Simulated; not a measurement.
# Ca2Si: do the settings matter for the field gradients?

This input was run with an electronic-structure code:

```yaml
crystal:
  lattice:
    - [7.60545113, 0.0, 0.0]
    - [0.0, 4.83215368, 0.0]
    - [0.0, 0.0, 9.02186365]
  atoms:
    - { symbol: Ca, position: [0.34566195, 0.75, 0.07506997] }
    - { symbol: Ca, position: [0.65433805, 0.25, 0.92493003] }
    - { symbol: Ca, position: [0.84566195, 0.75, 0.42493003] }
    - { symbol: Ca, position: [0.15433805, 0.25, 0.57506997] }
    - { symbol: Ca, position: [0.019091, 0.25, 0.17858998] }
    - { symbol: Ca, position: [0.980909, 0.75, 0.82141002] }
    - { symbol: Ca, position: [0.519091, 0.25, 0.32141002] }
    - { symbol: Ca, position: [0.480909, 0.75, 0.67858998] }
    - { symbol: Si, position: [0.75305103, 0.25, 0.60400976] }
    - { symbol: Si, position: [0.24694897, 0.75, 0.39599024] }
    - { symbol: Si, position: [0.25305103, 0.25, 0.89599024] }
    - { symbol: Si, position: [0.74694897, 0.75, 0.10400976] }
kpoints:
  mp_grid: { grid: [1, 2, 1] }
scf:
  occupations: { method: fermi_dirac, width: 0.02 }
hamiltonian:
  xc: pbe
  pseudopotentials: { kind: paw }
output:
  forces: true
  stress: true
  populations: true
  efg: { quadrupole_moments_barn: { Ca: -0.0408 }, contact_densities: true }
```

It converged. Of its output the block on the nuclei alone is shown, without the SCF iterations, energies, forces and stress (one atom of each set):

```
--- PAW observables at the nuclei: V_zz in 10²¹ V/m², potentials from the cell's mean, atoms counted from 1 ---
  atom   1  Ca V_zz =    +1.785499   η = 0.5152   by run symmetry: allowed   C_q = -1.7615 MHz
            electrostatic potential = -2212.901428 V   contact ρ = 41256.736808 e/Å³
  atom   5  Ca V_zz =    +0.919214   η = 0.4639   by run symmetry: allowed   C_q = -0.9068 MHz
            electrostatic potential = -2212.088424 V   contact ρ = 41255.269094 e/Å³
  atom   9  Si V_zz =    +1.617419   η = 0.2802   by run symmetry: allowed
            electrostatic potential = -1358.974144 V   contact ρ = 12811.703608 e/Å³
```

**Question.** Can these gradients be trusted, and how do they compare with a run on standard settings?

**Answer.** Not as converged values. Against the standard input the change is `kpoints.mp_grid.grid`: [4, 6, 3] → [1, 2, 1]. A site carries the number of its first atom; V_zz in 10²¹ V/m².

```tsv
site	V_zz standard	η standard	V_zz here	η here
Ca1	1.23	0.03	1.79	0.52
Ca5	0.94	0.51	0.92	0.46
Si	0.48	0.59	1.62	0.28
```

The largest change of V_zz along a kept axis is on Si, from 0.48 to 1.62. The whole tensor moves most on Ca1, by 2.41 along its most changed direction. In per cent, |V_zz| changes by -3 on Ca (all sites that start above 0.5, bar those whose gradient vanishes or changes sign or whose main axis turns by over 40°). Where |V_zz| stays above 0.1 and the axes keep their order, η moves most on Si, from 0.59 to 0.28. On Ca5 V_xx and V_yy change places (or their axes turn by over 50°), so the two values of η hide a larger change. On Ca1 the largest principal value lies along another axis in the second run, so the two V_zz can't be compared directly. At these positions the changed run has forces up to 0.3 eV/Å, so its atoms aren't at their own equilibrium. SCF iterations: 7 and 7. In the changed run the k-mesh is coarser than the standard one, so its values aren't converged ones.

On the reference run: With a gap of 0.3 eV on this mesh, small gradients can still move by 0.1 × 10²¹ V/m² or more as the k-mesh gets denser.

Time and hardware: of two timed runs behind this (inputs of 12 atoms), the shorter took 2.5 s of wall time and the longer 16 s, on one thread of Intel Xeon 6975P-C (Granite Rapids). Launch command: `dft run input.yaml --threads 1 --pin off --max-ram 2560MiB --backend cpu --events-out ev --progress --plain --runs-dir out`. The hosts were shared with other jobs. The program was a development build.
